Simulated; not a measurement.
Crystal: EuAs2Rh2.

```
Eu Rh As
1.0
    -2.00874    2.00874    5.96354
     2.00874   -2.00874    5.96354
     2.00874    2.00874   -5.96354
Eu Rh As
1 2 2
Cartesian
  0.0000 0.0000 0.0000
  2.0087 0.0000 2.9818
  0.0000 2.0087 2.9818
  0.0000 0.0000 4.3826
  0.0000 0.0000 7.5445
```

The cell is a database's computed one.

```yaml
Program: an electronic-structure code
Task: single point
Functional: PBE
Potentials_or_basis: built-in PAW
Cutoff: "420 eV (not typed: the program's choice for these potentials)"
k_mesh: 9 × 9 × 9
Occupations: fermi-dirac, width 0.05 eV
Spin: collinear spin, ferromagnetic start
Starting_moments: "[7.0, 0.6, 0.6, 0.0, 0.0] μB"
```

On this cell: pressure 1.7 GPa; largest force 0.420 eV/Å; net moment 7.05 μB per cell; site moments Eu +6.78; Rh +0.03; As -0.01 μB; band gap on the k mesh none (metal or under the smearing width).

The same run follows on a disturbed copy (atoms moved at random, drawn with an rms of 0.05 Å):

```
Eu Rh As
1.0
    -2.00874    2.00874    5.96354
     2.00874   -2.00874    5.96354
     2.00874    2.00874   -5.96354
Eu Rh As
1 2 2
Direct
  0.01977 0.00491 0.01351
  0.25895 0.74764 0.49920
  0.74289 0.25216 0.49606
  0.36203 0.37032 0.99468
  0.64427 0.63024 0.00078
```

Task: What does the disturbed cell give?

Result: The energy (extrapolated to zero smearing) moves by +10.4 meV/atom; pressure 2.7 GPa; largest force 0.841 eV/Å; net moment 7.05 μB per cell; site moments Eu +6.78; Rh +0.03; As -0.01 μB; band gap on the k mesh none (metal or under the smearing width).

Forces on the atoms (eV/Å):
```
Eu  -0.018 -0.105 -0.113
Rh   0.443 -0.255 -0.052
Rh  -0.530  0.300  0.341
As  -0.225  0.074  0.597
As   0.330 -0.014 -0.773
```

Stress tensor (GPa, compression positive):
```
 3.47 -0.06 -1.12
-0.06  2.45  0.44
-1.12  0.44  2.06
```

Caveats: spin-orbit coupling is left out, which moves the levels of the heavy elements; a cell with one magnetic atom can't hold antiferromagnetic order, which such compounds often take; without U or exact exchange the f levels are misplaced, which can close gaps and shift moments and volumes.

Run times: of two timed runs behind this (PBE single point; inputs of 5 atoms), the shorter took 45 s of wall time and the longer 4.9 min, on 2 threads of Arm Neoverse V2. Launch command: `dft run input.yaml --threads 2 --pin off --max-ram 5120MiB --backend cpu --events-out ev --progress --plain --runs-dir out`. The hosts were shared, and the program was a development build.
